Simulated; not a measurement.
LiGa: convergence with xc grid

Input of the first run (xc grid 1); the others differ in this setting and in those tied to it:

The input input.yaml:

```yaml
crystal:
  lattice:
    - [0.0, 3.0845, 3.0845]
    - [3.0845, 0.0, 3.0845]
    - [3.0845, 3.0845, 0.0]
  atoms:
    - { symbol: Ga, position: [0.75, 0.75, 0.75] }
    - { symbol: Ga, position: [0.5, 0.5, 0.5] }
    - { symbol: Li, position: [0.25, 0.25, 0.25] }
    - { symbol: Li, position: [0.0, 0.0, 0.0] }
hamiltonian:
  xc: lda
  pseudopotentials: { kind: paw, level: accurate }
kpoints:
  mp_grid: { grid: [6, 6, 6] }
scf:
  occupations: { method: methfessel_paxton, width: 0.05 }
output:
  forces: true
  stress: true
  eigenvalues: true
basis:
  xc_grid: 1
```

Potentials or basis: built-in PAW earlier set.

Launch:

```console
$ dft run input.yaml --threads 2 --pin off --max-ram 5632MiB --backend cpu --events-out ev --progress --plain --runs-dir out
```

Hardware: 2 threads of Arm Neoverse V2, on a shared host.

```
xc grid  energy less the tightest run, at zero smearing (meV/atom)  SCF cycles  CPU time (s)  peak memory (GiB)
      1                                                       0.00           7             7               0.65
      2                                                       0.00           7           7.5               0.67
      3                                                       0.00           7           7.7               0.81
      4                                                       0.00           7           8.3                1.1
      5                                                       0.00           7            10                1.6
```

Against the tightest run, the energy stays within 1 meV/atom from 1 on. The tightest run that finished is the yardstick and may itself not be fully converged.
